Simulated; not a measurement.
# BaO: further runs on the relaxed cell, part 3 of 4

This session takes BaO and sets out to fit an equation of state and compute the optical spectrum.

DFT PBE, scalar-relativistic, plane waves, PAW. Earlier steps stand in the parts before.

## 6. Point at V/V0 = 0.91

Contents of input.yaml:

```yaml
crystal:
  lattice:
    - [3.6899522461, 0.0, 0.0]
    - [-1.844976123, 3.1955923839, 0.0]
    - [0.0, 0.0, 6.4551135808]
  atoms:
    - { symbol: Ba, position: [0.3333333333, 0.6666666667, 0.25] }
    - { symbol: Ba, position: [0.6666666667, 0.3333333333, 0.75] }
    - { symbol: O, position: [0.0, 0.0, 0.5] }
    - { symbol: O, position: [0.0, 0.0, 0.0] }
basis:
  ecutwfc: 420
kpoints:
  mp_grid: { grid: [9, 9, 4] }
hamiltonian:
  xc: pbe
scf:
  occupations: { method: gaussian, width: 0.02 }
output:
  forces: true
  stress: true
  eigenvalues: true
relax:
  adjacent_minimum: "off"
  f_tol: 0.01
  max_steps: 30
  cell: { stress_tol: 0.1, fix: [volume] }
```

Command:

```console
> dft run input.yaml --threads 1 --pin off --max-ram 2560MiB --backend cpu --events-out ev --progress --plain --runs-dir out
```

Log:

```text
Warning: RAYON_NUM_THREADS=1 ignored (pool sized by the plan → 1); use --threads N
Engine: dft, aarch64-unknown-linux-gnu
Pseudopotentials: kind: paw
Pseudopotential: Ba, paw, valence charge 10, recommended cutoff 420 eV (normal), Ba.paw
Pseudopotential: O, paw, valence charge 6, recommended cutoff 420 eV (normal), O.paw
Functional definition: PBE
  parameter kappa = 0.804
  parameter beta = 0.06672455060314922
  exchange = pbe_x(kappa = kappa, mu = beta*pi^2/3)
  correlation = pbe_c(beta = beta)
Crystal: 4 atoms, lattice volume = 76.116 Å³
Basis set: ecut = 420 eV, 1497 PW (Γ), exchange–correlation on 50×50×90 points (8 copies of the dense FFT grid, shifted against one another)
Bands: 20, of which v1, the nominal top of the filled ones, is band 16 counted from 1 (15 counted from 0)
Symmetry: 24 space group operations
Space group: P63/mmc (ITA 194), of the structure as read, at distance tolerance 4.2e-5 Å
k-points: 36 of 324
Non-local potential: Ba, projectors of the file, l = 0: 3, l = 1: 2, l = 2: 2, l = 3: 2
Non-local potential: O, projectors of the file, l = 0: 2, l = 1: 2, l = 2: 1
PAW form: soft (Blöchl's): semilocal exchange-correlation on the pseudo side does not see the compensation charge
PAW one-centre angular grid: Ba, 194 points (default); XC on 64 Gauss nodes
PAW one-centre angular grid: O, 110 points (default); XC on 64 Gauss nodes
Initial density: superposition of atomic densities (neutral atoms: chi_scale 0, normalization atom), corrected by the library's trained network
Initial wavefunctions: pseudopotential atomic-orbital guess
Functional: x = pbe(κ = 0.804, μ = 0.2195149727645171), c = pbe(β = 0.06672455060314922)
SCF iter   1: F=—  HF=-13038.834990 eV  |F-HF|=—  |Δ(HF+E_count)|=         —  Δρ=3.63e-3  dr2=6.23e-3  ethr=1.77e-3  ⟨swp⟩=7.1  Hψ=4220  notcnv=0
preconditioner: auto → Resta (q_TF=auto, 2.361 Å⁻¹)  ε∞=4.4  [insulator: Δε(μ)=2.574 eV  Ē_g=12.231 eV  σ=0.020 eV  W_gap=1.00  n_scr=22 (ndim 8)  ℏωp=22.5 eV  f_vac=0.000  D(μ)=0.00/eV (n_scr^D=0)  ε∞_Penn≈4.4]
SCF iter   2: F=—  HF=-13038.835071 eV  |F-HF|=—  |Δ(HF+E_count)|=   8.12e-5  Δρ=2.17e-3  dr2=2.01e-3  ethr=1.95e-5  ⟨swp⟩=2.2  Hψ=1384  notcnv=0
SCF iter   3: F=—  HF=-13038.834838 eV  |F-HF|=—  |Δ(HF+E_count)|=   2.32e-4  Δρ=9.98e-4  dr2=2.81e-4  ethr=6.28e-6  ⟨swp⟩=2.0  Hψ=1031  notcnv=0
SCF iter   4: F=—  HF=-13038.834922 eV  |F-HF|=—  |Δ(HF+E_count)|=   8.36e-5  Δρ=1.93e-4  dr2=2.84e-5  ethr=8.78e-7  ⟨swp⟩=2.3  Hψ=1209  notcnv=0
SCF iter   5: F=—  HF=-13038.834943 eV  |F-HF|=—  |Δ(HF+E_count)|=   2.09e-5  Δρ=2.70e-5  dr2=4.57e-7  ethr=8.89e-8  ⟨swp⟩=2.1  Hψ=1001  notcnv=0
SCF iter   6: F=-13038.834943 eV  HF=-13038.834943 eV  |F-HF|=2.53e-8  |Δ(HF+E_count)|=   4.15e-7  Δρ=6.75e-6  dr2=3.79e-8  ethr=3.13e-10  ⟨swp⟩=6.8  Hψ=3618  notcnv=0
SCF 1 converged in 6 iterations: F = -13038.834943 eV  dr2 = 3.79e-8
relax step   1: F+E_penalty+E_count = -13038.83494333 eV  Δ(F+E_penalty+E_count) = +0.000e0 eV  max|allowed force component| = 1.554e-18 eV/Å  Δτ_max = 0.0000 Å  P = +7.804 GPa  Ω = 76.116 Å³  fix = [volume]  reactions: volume +7.804 GPa  (6 SCF iters, dr2 threshold 1.00e-7 eV, accepted)
Initial density: handed on by an earlier stage of this run
Initial wavefunctions: those handed on with the density
iter 1 solved again at ethr=2.58e-7 eV; its pass at ethr=3.10e-3 eV (dr2=8.24e-5 eV) is discarded
SCF iter   1: F=—  HF=-13038.834577 eV  |F-HF|=—  |Δ(HF+E_count)|=         —  Δρ=4.21e-4  dr2=1.37e-4  ethr=2.58e-7  ⟨swp⟩=3.2  Hψ=4904  notcnv=0
preconditioner: auto → Resta (q_TF=auto, 2.361 Å⁻¹)  ε∞=4.4  [insulator: Δε(μ)=2.529 eV  Ē_g=12.227 eV  σ=0.020 eV  W_gap=1.00  n_scr=22 (ndim 8)  ℏωp=22.5 eV  f_vac=0.000  D(μ)=0.00/eV (n_scr^D=0)  ε∞_Penn≈4.4]
SCF iter   2: F=—  HF=-13038.834556 eV  |F-HF|=—  |Δ(HF+E_count)|=   2.09e-5  Δρ=2.36e-4  dr2=4.22e-5  ethr=2.58e-7  ⟨swp⟩=2.1  Hψ=963  notcnv=0
SCF iter   3: F=—  HF=-13038.834573 eV  |F-HF|=—  |Δ(HF+E_count)|=   1.69e-5  Δρ=1.53e-4  dr2=1.87e-5  ethr=1.32e-7  ⟨swp⟩=2.9  Hψ=1264  notcnv=0
SCF iter   4: F=—  HF=-13038.834570 eV  |F-HF|=—  |Δ(HF+E_count)|=   2.99e-6  Δρ=2.84e-5  dr2=4.72e-7  ethr=5.85e-8  ⟨swp⟩=2.0  Hψ=936  notcnv=0
SCF iter   5: F=-13038.834570 eV  HF=-13038.834570 eV  |F-HF|=1.64e-8  |Δ(HF+E_count)|=   3.75e-7  Δρ=4.44e-6  dr2=9.87e-9  ethr=3.69e-10  ⟨swp⟩=5.7  Hψ=3382  notcnv=0
SCF 2 converged in 5 iterations: F = -13038.834570 eV  dr2 = 9.87e-9
relax step   2: F+E_penalty+E_count = -13038.83457022 eV  Δ(F+E_penalty+E_count) = +3.731e-4 eV  max|allowed force component| = 5.204e-18 eV/Å  Δτ_max = 0.0000 Å  P = +7.752 GPa  Ω = 76.116 Å³  energy of the carried Pulay correction = +5.377e-6 eV  fix = [volume]  (5 SCF iters, dr2 threshold 1.18e-7 eV, rejected (line search))
iter 1 solved again at ethr=9.65e-8 eV; its pass at ethr=3.10e-3 eV (dr2=3.09e-5 eV) is discarded
SCF iter   1: F=—  HF=-13038.835068 eV  |F-HF|=—  |Δ(HF+E_count)|=         —  Δρ=2.77e-4  dr2=5.84e-5  ethr=9.65e-8  ⟨swp⟩=3.1  Hψ=5004  notcnv=0
eigensolver tolerance schedule calibrated: the retry pair's looser diagonalisation under-reported the residual by θ = 0.47 (0.10/decade); ethr = c·dr2/N_el runs at the constant in force after the calibration composes with the one it found (an armed cap, an earlier calibration), c = 9.2e-2
preconditioner: auto → Resta (q_TF=auto, 2.361 Å⁻¹)  ε∞=4.4  [insulator: Δε(μ)=2.540 eV  Ē_g=12.227 eV  σ=0.020 eV  W_gap=1.00  n_scr=22 (ndim 8)  ℏωp=22.5 eV  f_vac=0.000  D(μ)=0.00/eV (n_scr^D=0)  ε∞_Penn≈4.4]
SCF iter   2: F=—  HF=-13038.835080 eV  |F-HF|=—  |Δ(HF+E_count)|=   1.23e-5  Δρ=1.55e-4  dr2=1.81e-5  ethr=9.65e-8  ⟨swp⟩=2.2  Hψ=1025  notcnv=0
SCF iter   3: F=—  HF=-13038.835075 eV  |F-HF|=—  |Δ(HF+E_count)|=   4.62e-6  Δρ=1.03e-4  dr2=8.31e-6  ethr=5.18e-8  ⟨swp⟩=2.8  Hψ=1247  notcnv=0
SCF iter   4: F=—  HF=-13038.835074 eV  |F-HF|=—  |Δ(HF+E_count)|=   7.95e-7  Δρ=1.84e-5  dr2=1.98e-7  ethr=2.38e-8  ⟨swp⟩=2.1  Hψ=980  notcnv=0
SCF iter   5: F=—  HF=-13038.835075 eV  |F-HF|=—  |Δ(HF+E_count)|=   5.65e-7  Δρ=2.81e-6  dr2=4.14e-9  ethr=5.66e-10  ⟨swp⟩=2.2  Hψ=1172  notcnv=0
SCF iter   6: F=—  HF=-13038.835075 eV  |F-HF|=—  |Δ(HF+E_count)|=   8.35e-9  Δρ=6.77e-7  dr2=2.40e-10  ethr=1.19e-11  ⟨swp⟩=2.0  Hψ=1287  notcnv=0
SCF iter   7: F=-13038.835075 eV  HF=-13038.835075 eV  |F-HF|=1.82e-12  |Δ(HF+E_count)|=  7.71e-10  Δρ=7.32e-8  dr2=2.62e-12  ethr=1.00e-12  ⟨swp⟩=4.3  Hψ=2605  notcnv=0
SCF 3 converged in 7 iterations: F = -13038.835075 eV  dr2 = 2.62e-12
relax step   3: F+E_penalty+E_count = -13038.83507498 eV  Δ(F+E_penalty+E_count) = -1.316e-4 eV  max|allowed force component| = 5.060e-18 eV/Å  Δτ_max = 0.0000 Å  P = +7.787 GPa  Ω = 76.116 Å³  energy of the carried Pulay correction = +1.802e-6 eV  fix = [volume]  reactions: volume +7.787 GPa  (7 SCF iters, accepted)
Initial wavefunctions: pseudopotential atomic-orbital guess (no wavefunctions were taken with the density)
iter 1 solved again at ethr=6.15e-7 eV; its pass at ethr=3.10e-3 eV (dr2=1.97e-4 eV) is discarded
SCF iter   1: F=—  HF=-13038.835088 eV  |F-HF|=—  |Δ(HF+E_count)|=         —  Δρ=1.11e-5  dr2=1.30e-8  ethr=6.15e-7  ⟨swp⟩=2.3  Hψ=5863  notcnv=0
eigensolver tolerance schedule: the retry pair's looser diagonalisation over-reported the residual by 15156.44 of it (diagonalisation noise at an unbounded share of the residual, at the tolerance the schedule requests for it); recorded, not acted on — ethr = c·dr2/N_el stays at c = 1.0e-1
preconditioner: auto → Resta (q_TF=auto, 2.361 Å⁻¹)  ε∞=4.4  [insulator: Δε(μ)=2.536 eV  Ē_g=12.226 eV  σ=0.020 eV  W_gap=1.00  n_scr=22 (ndim 8)  ℏωp=22.5 eV  f_vac=0.000  D(μ)=0.00/eV (n_scr^D=0)  ε∞_Penn≈4.4]
SCF iter   2: F=—  HF=-13038.835110 eV  |F-HF|=—  |Δ(HF+E_count)|=   2.19e-5  Δρ=6.06e-6  dr2=6.60e-9  ethr=4.06e-11  ⟨swp⟩=3.0  Hψ=1853  notcnv=0
SCF iter   3: F=—  HF=-13038.835110 eV  |F-HF|=—  |Δ(HF+E_count)|=   1.27e-8  Δρ=2.86e-6  dr2=1.75e-9  ethr=2.06e-11  ⟨swp⟩=2.0  Hψ=1224  notcnv=0
SCF iter   4: F=—  HF=-13038.835110 eV  |F-HF|=—  |Δ(HF+E_count)|=   3.49e-9  Δρ=5.85e-7  dr2=1.97e-10  ethr=5.46e-12  ⟨swp⟩=2.0  Hψ=1224  notcnv=0
SCF iter   5: F=-13038.835110 eV  HF=-13038.835110 eV  |F-HF|=1.27e-11  |Δ(HF+E_count)|=  3.64e-12  Δρ=7.64e-8  dr2=2.06e-12  ethr=1.00e-12  ⟨swp⟩=4.1  Hψ=2577  notcnv=0
SCF 4 converged in 5 iterations: F = -13038.835110 eV  dr2 = 2.06e-12
relax step   4: F+E_penalty+E_count = -13038.83511030 eV  Δ(F+E_penalty+E_count) = -3.532e-5 eV  max|allowed force component| = 3.469e-18 eV/Å  Δτ_max = 0.0000 Å  P = +7.787 GPa  Ω = 76.116 Å³  fix = [volume]  reactions: volume +7.787 GPa  stress off target by 7.18e-3 GPa on what of the cell is left free  SCF on the basis re-selected at this cell (its energy is not comparable with the rows above)  (5 SCF iters)
basis re-selected at this cell: Δ(F+E_penalty+E_count) = -3.532e-5 eV, ΔP = +0.000 GPa vs the last step (what re-selecting the basis moved, of the pressure what is left beyond the Pulay correction that the steps carried, after the strain that the cell walked since its last selection, with what the two solves' SCF thresholds leave and, on support functions, any second-order correction that the steps lacked; it is no measure of the basis error at this ecutwfc). This SCF's stress stands 7.18e-3 GPa from its target on what of the cell is left free (relax.cell.stress_tol is 1.00e-1 GPa) and its largest allowed force component is 3.47e-18 eV/Å (relax.f_tol is 1.00e-2 eV/Å): within both
SCF converged after 5 iterations
Free energy (F): -13038.835110 eV
Harris-Foulkes:  -13038.835110 eV  (|F-HF|=1.27e-11)
Internal energy: -13038.835110 eV  (E = F + TS)
E sigma→0 (E₀):  -13038.835110 eV
Fermi energy:    11.271753 eV
--- Per-component energies (eV) ---
  E_band       = 15.610034
  E_kinetic    = 696.125375
  E_local      = -1033.695069  (includes V_loc(G=0)·N_el)
  E_nonlocal   = 210.973651
  E_hartree    = 376.318866
  E_xc         = -490.010654
  E_vxc        = -467.974375  (∫ρ·V_xc dr)
  E_paw        = -10767.553688  (= ΣΔE_a)
  E_vpaw       = -142.462086  (= ΣTr[D̂ρ^β])
  E_aug_tail   = 0.004795  (compensation charges beyond the density's cutoff)
  E_ewald      = -2030.998387
  E_smearing   = -0.000000  (= −TS)
  E_closure    = 0.000000  (closes the sum)
  Σ components = -13038.835110   (vs F -13038.835110, Δ=0.00e0)
--- Forces (eV/Å), atoms counted from 1 ---
  atom   1  Ba     0.00000000     0.00000000     0.00000000
  atom   2  Ba    -0.00000000    -0.00000000     0.00000000
  atom   3  O      0.00000000    -0.00000000     0.00000000
  atom   4  O      0.00000000    -0.00000000     0.00000000
  max |Σ_I F_I| component: 5.78e-19 eV/Å
--- Stress (GPa, compression-positive) ---
        7.783195       0.000000       0.000000
        0.000000       7.783195       0.000000
        0.000000       0.000000       7.793961
  P = ⅓ Tr σ = 7.7868 GPa (77.868 kbar)
--- Band table (eV; the first three rows and the last of 36) ---
  k-point 0: bands = ["-15.7686", "-15.4361", "-6.2200", "-5.2027", "-0.1295", "-0.0272", "-0.0272", "0.0386", "0.0582", "0.0582", "7.7157", "8.8692", "8.8692", "8.8983", "8.8983", "9.9269", "13.6881", "13.9135", "14.2002", "15.4046"]
  k-point 1: bands = ["-15.7227", "-15.4878", "-6.0714", "-5.3520", "-0.1180", "-0.0143", "-0.0143", "0.0021", "0.0461", "0.0461", "7.9678", "8.8564", "8.8564", "8.8771", "8.8771", "9.4830", "14.0238", "14.0685", "14.5810", "15.6715"]
  k-point 2: bands = ["-15.6082", "-15.6082", "-5.7121", "-5.7121", "-0.0702", "-0.0702", "0.0163", "0.0163", "0.0163", "0.0163", "8.6433", "8.6433", "8.8501", "8.8501", "8.8501", "8.8501", "14.2149", "14.2149", "16.0560", "16.0560"]
  k-point 35: bands = ["-15.2423", "-15.2423", "-5.8405", "-5.8405", "-1.6660", "-1.6660", "-0.5677", "-0.5677", "-0.3243", "-0.3243", "7.8961", "7.8961", "9.0480", "9.0480", "10.0038", "10.0038", "14.9849", "14.9849", "15.5737", "15.5737"]
--- Relaxed structure (3 steps of the walk, 2 accepted, 1 SCFs on fresh bases) ---
  F+E_penalty+E_count = -13038.83511030 eV   max|allowed force component| = 3.469e-18 eV/Å   (the final SCF, on the basis selected at the relaxed cell)
  cell:  # Å, volume = 76.1160 Å³
    - [3.686866483385805, -2.8843394073305546e-11, 0.0]
    - [-1.8434332416679233, 3.1929200349879268, 0.0]
    - [0.0, 0.0, 6.465923456709401]
  atoms:
    - { symbol: Ba, position: [0.3333333333333333, 0.6666666666666667, 0.24999999999999997] }
    - { symbol: Ba, position: [0.6666666666666667, 0.33333333333333326, 0.7499999999999999] }
    - { symbol: O, position: [-1.1487512519892003e-34, -9.042210331615175e-35, 0.49999999999999994] }
    - { symbol: O, position: [-1.1462674880521004e-34, -9.026515455795448e-35, 0.0] }
```

Wall time 13 s (1 thread of Arm Neoverse V2, shared host); peak memory 0.35 GiB.

The steps of the relaxation:

```csv
step,energy from step 1 (eV/cell),largest force component (eV/Å),pressure (GPa),volume (Å³)
1,0.0000,0.0000,7.80,76.12
2,0.0004,0.0000,7.75,76.12
3,-0.0001,0.0000,7.79,76.12
4,-0.0002,0.0000,7.79,76.12
```

Step 1 is the start. Step 4 repeats the geometry before it on a plane-wave basis chosen anew for that cell, so its energy need not be comparable with the rows above. Step 2 was tried and not accepted.

|  | before | after | change |
| --- | --- | --- | --- |
| a (Å) | 3.690 | 3.687 | -0.1 % |
| b (Å) | 3.690 | 3.687 | -0.1 % |
| c (Å) | 6.455 | 6.466 | +0.2 % |
| volume (Å³/atom) | 19.03 | 19.03 | 0.0 % |
| shortest distance (Å) | 2.673 | 2.673 | 0.0 % |
| space group (0.01 Å) | P6_3/mmc | P6_3/mmc | same |

The run keeps the 24 symmetry operations of the start, so it could not have lowered the symmetry.

## 7. The cell scaled to 1.10 of its volume

Edit input.yaml of step 6 so:

```diff
@@ -2,5 +2,5 @@
   lattice:
-    - [3.6899522461, 0.0, 0.0]
-    - [-1.844976123, 3.1955923839, 0.0]
-    - [0.0, 0.0, 6.4551135808]
+    - [3.9410057398, 0.0, 0.0]
+    - [-1.9705028699, 3.4130110871, 0.0]
+    - [0.0, 0.0, 6.8404163727]
   atoms:
```

Command:

```console
> dft run input.yaml --threads 1 --pin off --max-ram 2560MiB --backend cpu --events-out ev --progress --plain --runs-dir out
```

Log, cut to the lines that bear on the results:

```text
[...]
relax step   4: F+E_penalty+E_count = -13038.85426771 eV  Δ(F+E_penalty+E_count) = +2.088e-5 eV  max|allowed force component| = 2.168e-17 eV/Å  Δτ_max = 0.0000 Å  P = -5.204 GPa  Ω = 92.008 Å³  fix = [volume]  reactions: volume -5.204 GPa  stress off target by 4.25e-3 GPa on what of the [...]
SCF converged after 4 iterations
Free energy (F): -13038.854268 eV
[...]
E sigma→0 (E₀):  -13038.854268 eV
[...]
  cell:  # Å, volume = 92.0084 Å³
    - [3.9437197258603938, 0.0, 0.0]
    - [-1.9718598629301969, 3.4153614680009032, 0.0]
    - [0.0, 0.0, 6.831004747064024]
  atoms:
    - { symbol: Ba, position: [0.3333333333333333, 0.6666666666666667, 0.25] }
    - { symbol: Ba, position: [0.6666666666666667, 0.33333333333333326, 0.7500000000000001] }
    - { symbol: O, position: [-8.370533988870125e-37, -1.469506671819837e-37, 0.5] }
    - { symbol: O, position: [-3.410002099236463e-38, 4.408520015459512e-37, 0.0] }
```

Wall time 14 s (1 thread of Arm Neoverse V2, shared host); peak memory 0.37 GiB.

## 8. The cell scaled to 0.88 of its volume

Edit input.yaml of step 7 so:

```diff
@@ -2,5 +2,5 @@
   lattice:
-    - [3.9410057398, 0.0, 0.0]
-    - [-1.9705028699, 3.4130110871, 0.0]
-    - [0.0, 0.0, 6.8404163727]
+    - [3.6458979092, 0.0, 0.0]
+    - [-1.8229489546, 3.157440209, 0.0]
+    - [0.0, 0.0, 6.3940739157]
   atoms:
```

Command:

```console
> dft run input.yaml --threads 1 --pin off --max-ram 2560MiB --backend cpu --events-out ev --progress --plain --runs-dir out
```

Log, cut to the lines that bear on the results:

```text
[...]
relax step   4: F+E_penalty+E_count = -13038.68581443 eV  Δ(F+E_penalty+E_count) = +4.039e-5 eV  max|allowed force component| = 3.903e-18 eV/Å  Δτ_max = 0.0000 Å  P = +11.371 GPa  Ω = 73.607 Å³  fix = [volume]  reactions: volume +11.371 GPa  stress off target by 8.26e-3 GPa on what of the [...]
SCF converged after 5 iterations
Free energy (F): -13038.685814 eV
[...]
E sigma→0 (E₀):  -13038.685814 eV
[...]
  cell:  # Å, volume = 73.6067 Å³
    - [3.642541881045686, 0.0, 0.0]
    - [-1.821270940522843, 3.154533803334319, 0.0]
    - [0.0, 0.0, 6.405861605883571]
  atoms:
    - { symbol: Ba, position: [0.3333333333333333, 0.6666666666666667, 0.25] }
    - { symbol: Ba, position: [0.6666666666666666, 0.3333333333333333, 0.7500000000000001] }
    - { symbol: O, position: [7.481508558370269e-38, 2.1841216518361357e-37, 0.5] }
    - { symbol: O, position: [-8.403012545892536e-38, -9.927825690164254e-38, -2.8535913088880634e-49] }
```

Wall time 12 s (1 thread of Arm Neoverse V2, shared host); peak memory 0.35 GiB.

## 9. Fit of the equation of state

| volume (Å³/atom) | energy above the lowest point (meV/atom) | pressure (GPa) | gap on the mesh (eV) |
| --- | --- | --- | --- |
| 18.402 | 79.2 | 11.37 | 2.49 |
| 19.029 | 41.9 | 7.79 | 2.54 |
| 19.656 | 17.5 | 4.75 | 2.57 |
| 20.284 | 4.1 | 2.17 | 2.58 |
| 20.911 | 0.0 | -0.02 | 2.56 |
| 21.538 | 3.8 | -1.88 | 2.53 |
| 22.166 | 14.3 | -3.46 | 2.51 |
| 23.002 | 37.1 | -5.20 | 2.48 |

[end of part 3 of 4]
